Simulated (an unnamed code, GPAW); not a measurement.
## A script for NaHF₂ (PBE in single-zeta orbitals)

These are simulated results from GPAW 26.7.0, not measurements. The cell began as a measured structure and was relaxed with r2SCAN+rVV10 in plane waves (unnamed code). All runs are without spin polarisation.

The symmetry is R-3m (No. 166, trigonal); a = 3.395 Å, c = 13.708 Å in the conventional setting, 11.41 Å³ an atom. Na is surrounded by 6 F at 2.27 Å; H is surrounded by 2 F at 1.13 Å; F is surrounded by 1 H at 1.13 Å and 3 Na at 2.27 Å.

The basis is minimal: single zeta, one radial function for each shell that the log's basis lists. It describes the filled bands fairly and the empty ones poorly.

The script, run.py:

```python
import json
from ase import Atoms
from gpaw import GPAW, PW, FermiDirac

atoms = Atoms(['Na', 'H', 'F', 'F'],
              cell=[[1.69771607, 0.98017683, 4.56923893], [-1.69771607, 0.98017683, 4.56923893], [0.0, -1.96035367, 4.56923893]],
              scaled_positions=[[0.0, 0.0, 0.0], [0.5, 0.5, 0.5], [0.417238934, 0.417238934, 0.417238934], [0.582761066, 0.582761066, 0.582761066]],
              pbc=True)
calc = GPAW(mode='lcao', basis='sz(dzp)', h=0.2, xc='PBE', kpts={'size': (6, 6, 6), 'gamma': True},
            occupations=FermiDirac(0.02), maxiter=100, legacy_gpaw=True, txt='gpaw.txt')
atoms.calc = calc
res = {'energy': atoms.get_potential_energy(force_consistent=True)}
res['electrons'] = calc.get_number_of_electrons()
res['k'] = calc.get_ibz_k_points().tolist()
res['levels'] = [calc.get_eigenvalues(kpt=i).tolist() for i in range(len(res['k']))]
points = [[0.0, 0.0, 0.0], [0.5, 0.5, 0.5], [0.802655, 0.197345, 0.5], [0.5, -0.197345, 0.197345], [0.5, 0.0, 0.0], [0.348672, -0.348672, 0.0], [0.651328, 0.0, 0.348672], [0.5, 0.0, 0.5]]
bands = calc.fixed_density(kpts=points, symmetry='off', txt='bands.txt')
res['points'] = [bands.get_eigenvalues(kpt=i).tolist() for i in range(len(points))]
json.dump(res, open('results.json', 'w'))
print('free energy (eV):', round(res['energy'], 5))
```

Command: `python run.py`.

The log gpaw.txt, trimmed of paths, versions and times, then the last line on the terminal. An iter line gives the energy in eV and the logarithms of the changes of orbitals (plane waves alone) and density (c: converged):

```
___ ___ ___ _ _ _
 |   |   |_  | | | |

 | | | | | . | | | |

 |__ |  _|___|_____|  26.7.0
 |___|_|

Input parameters:
  basis: sz(dzp)
  h: 0.2
  kpts: {gamma: True,
         size: (6, 6, 6)}
  maxiter: 100
  mode: lcao
  occupations: {fixmagmom: False,
                name: fermi-dirac,
                width: 0.02}
  xc: PBE

System changes: positions, numbers, cell, pbc, initial_charges, initial_magmoms

Initialize ...

species:
  Na:
    name:    Sodium
    Z:       11.0
    valence: 7
    core:    4
    charge:  0.0  # [|e|]
    compensation charges:
      type: gauss
      rc: 0.37  # [Å]
      lmax: 2
    cutoffs:
      filter: 2.17  # [Å]
      core: 2.59  # [Å]
    projectors
    | kind |    occ | energy [eV] | rcut [Å] |

    |------|--------|-------------|----------|

    |   3s |  1.000 |      -2.744 |    1.201 |

    |   2p |  6.000 |     -28.672 |    1.217 |

    |   3p |  0.000 |      -0.743 |    1.217 |

    |    s |        |      24.468 |    1.201 |

    |    d |        |       0.000 |    1.238 |

    LCAO basis set for Na:
      Name: sz(dzp)
      Number of radial functions: 3
      Number of spherical harmonics: 7
        l=0, rc=11.4062 Bohr: 3s-sz confined orbital
        l=1, rc=3.6719 Bohr: 2p-sz confined orbital
        l=1, rc=15.9375 Bohr: 3p-sz confined orbital
      Number of RI-basis functions 0

  H:
    name:    Hydrogen
    Z:       1.0
    valence: 1
    core:    0
    charge:  0.0  # [|e|]
    compensation charges:
      type: gauss
      rc: 0.15  # [Å]
      lmax: 2
    cutoffs:
      filter: 0.85  # [Å]
      core: 0.53  # [Å]
    projectors
    | kind |    occ | energy [eV] | rcut [Å] |

    |------|--------|-------------|----------|

    |   1s |  1.000 |      -6.494 |    0.476 |

    |    s |        |      20.717 |    0.476 |

    |    p |        |       0.000 |    0.476 |

    LCAO basis set for H:
      Name: sz(dzp)
      Number of radial functions: 1
      Number of spherical harmonics: 1
        l=0, rc=6.4219 Bohr: 1s-sz confined orbital
      Number of RI-basis functions 0

  F:
    name:    Fluorine
    Z:       9.0
    valence: 7
    core:    2
    charge:  0.0  # [|e|]
    compensation charges:
      type: gauss
      rc: 0.20  # [Å]
      lmax: 2
    cutoffs:
      filter: 1.14  # [Å]
      core: 0.74  # [Å]
    projectors
    | kind |    occ | energy [eV] | rcut [Å] |

    |------|--------|-------------|----------|

    |   2s |  2.000 |     -29.898 |    0.635 |

    |   2p |  5.000 |     -11.110 |    0.635 |

    |    s |        |      -2.687 |    0.635 |

    |    p |        |      16.102 |    0.635 |

    |    d |        |       0.000 |    0.635 |

    LCAO basis set for F:
      Name: sz(dzp)
      Number of radial functions: 2
      Number of spherical harmonics: 4
        l=0, rc=3.8594 Bohr: 2s-sz confined orbital
        l=1, rc=4.8750 Bohr: 2p-sz confined orbital
      Number of RI-basis functions 0

Reference energy: -9859.262230  # eV

Spin-paired calculation

Convergence criteria:
 Maximum [total energy] change in last 3 cyles: 0.0005 eV / valence electron
 Maximum integral of absolute [dens]ity change: 0.0001 electrons / valence electron
 Maximum integral of absolute [eigenst]ate change: 4e-08 eV^2 / valence electron
 Maximum number of scf [iter]ations: 100
 (Square brackets indicate name in SCF output, whereas a 'c' in
 the SCF output indicates the quantity has converged.)

Symmetries present (total): 4

  ( 1  0  0)  ( 0  1  0)  ( 0 -1  0)  (-1  0  0)
  ( 0  1  0)  ( 1  0  0)  (-1  0  0)  ( 0 -1  0)
  ( 0  0  1)  ( 0  0  1)  ( 0  0 -1)  ( 0  0 -1)

216 k-points: 6 x 6 x 6 Monkhorst-Pack grid + [1/12,1/12,1/12]
68 k-points in the irreducible part of the Brillouin zone
       k-points in crystal coordinates                weights
   0:     0.00000000    0.00000000    0.00000000          1/216
   1:     0.00000000    0.00000000    0.16666667          2/216
   2:     0.00000000    0.00000000    0.33333333          2/216
   3:     0.00000000    0.00000000    0.50000000          1/216
   4:     0.16666667   -0.16666667    0.00000000          2/216
   5:     0.16666667   -0.16666667    0.16666667          4/216
   6:     0.16666667   -0.16666667    0.33333333          4/216
   7:     0.16666667   -0.16666667    0.50000000          2/216
   8:     0.16666667    0.00000000   -0.33333333          4/216
   9:     0.16666667    0.00000000   -0.16666667          4/216
          ...
  67:     0.50000000    0.50000000    0.50000000          1/216

Wave functions: LCAO
  Diagonalizer: Serial LAPACK
  Atomic Correction: dense with blas
  Data-type: complex

Occupation numbers: Fermi-Dirac:
  width: 0.0200  # eV

Eigensolver
   LCAO using direct dense diagonalizer

Densities:
  Coarse grid: 16*16*16 grid
  Fine grid: 32*32*32 grid
  Total Charge: 0.000000

Density mixing:
  Method: separate
  Backend: msr1
  Linear mixing parameter: 0.05
  old densities: 10
  Width of damping distribution: 1.1
  Damping of long wavelength oscillations: 20

Hamiltonian:
  XC and Coulomb potentials evaluated on a 32*32*32 grid
  Using the PBE Exchange-Correlation functional
  Interpolation: tri-quintic (5. degree polynomial)
  Poisson solver: FastPoissonSolver using
    Stencil: 12*3+1=37 point O(h^6) finite-difference Laplacian
    FFT axes: [np.int64(0), np.int64(1), np.int64(2)]
    FST axes: []

XC parameters: PBE with 2 nearest neighbor stencil

Total number of cores used: 1

Number of atoms: 4
Number of atomic orbitals: 16
Number of bands in calculation: 16
Number of valence electrons: 22
Bands to converge: occupied
Positions:
   0 Na     0.000000    0.000000    0.000000    ( 0.0000,  0.0000,  0.0000)
   1 H      0.000000   -0.000000    6.853858    ( 0.0000,  0.0000,  0.0000)
   2 F      0.000000   -0.000000    5.719393    ( 0.0000,  0.0000,  0.0000)
   3 F     -0.000000   -0.000000    7.988324    ( 0.0000,  0.0000,  0.0000)

Unit cell:
           periodic     x           y           z      points  spacing
  1. axis:    yes    1.697716    0.980177    4.569239    16     0.1797
  2. axis:    yes   -1.697716    0.980177    4.569239    16     0.1797
  3. axis:    yes    0.000000   -1.960354    4.569239    16     0.1797

  Lengths:   4.972015   4.972015   4.972015
  Angles:   39.931011  39.931011  39.931011

Effective grid spacing dv^(1/3) = 0.2233

iter:   1   -13.063797        c
iter:   2   -12.887375        c -1.25
iter:   3   -12.019228        c -1.28
iter:   4   -12.008636        c -2.06
iter:   5   -12.006655        c -2.34
iter:   6   -12.006440c       c -3.17
iter:   7   -12.006434c       c -3.92
iter:   8   -12.006434c       c -4.83c

Converged after 8 iterations.

Energy contributions relative to reference atoms: (reference = -9859.262230)

Kinetic:        +54.473813
Potential:      -47.313630
External:        +0.000000
XC:             -20.558727
Entropy (-ST):   -0.000000
Local:           +1.392109
SIC:             +0.000000
--------------------------
Free energy:    -12.006434
Extrapolated:   -12.006434

Showing only first 2 kpts
 Kpt  Band  Eigenvalues  Occupancy
  0     9     -2.58615    2.00000
  0    10     -2.54363    2.00000
  0    11      4.20580    0.00000
  0    12     11.12425    0.00000

  1     9     -2.64643    2.00000
  1    10     -2.53044    2.00000
  1    11      4.98703    0.00000
  1    12     11.44438    0.00000

Fermi level: -0.48830

Gap: 6.595 eV
Transition (v -> c):
  (s=0, k=67, n=10, [0.50, 0.50, 0.50]) -> (s=0, k=0, n=11, [0.00, 0.00, 0.00])
Direct/indirect transitions are different
Direct gap: 6.749 eV
Transition at: (s=0, k=0, n=10, [0.00, 0.00, 0.00])

free energy (eV): -12.00643
```

The gap in the log is over the mesh alone; results.json adds the listed points. PBE in single-zeta orbitals gives a gap of 6.59 eV. On the same cell, plane-wave PBE (unnamed code, 8×8×8 k points and the special points) gives a gap of 7.14 eV and r2SCAN a gap of 7.88 eV; on shared hosts these took about 3.5 and 10 core-seconds on the 4-atom cell. Semilocal gaps usually lie below measured ones.
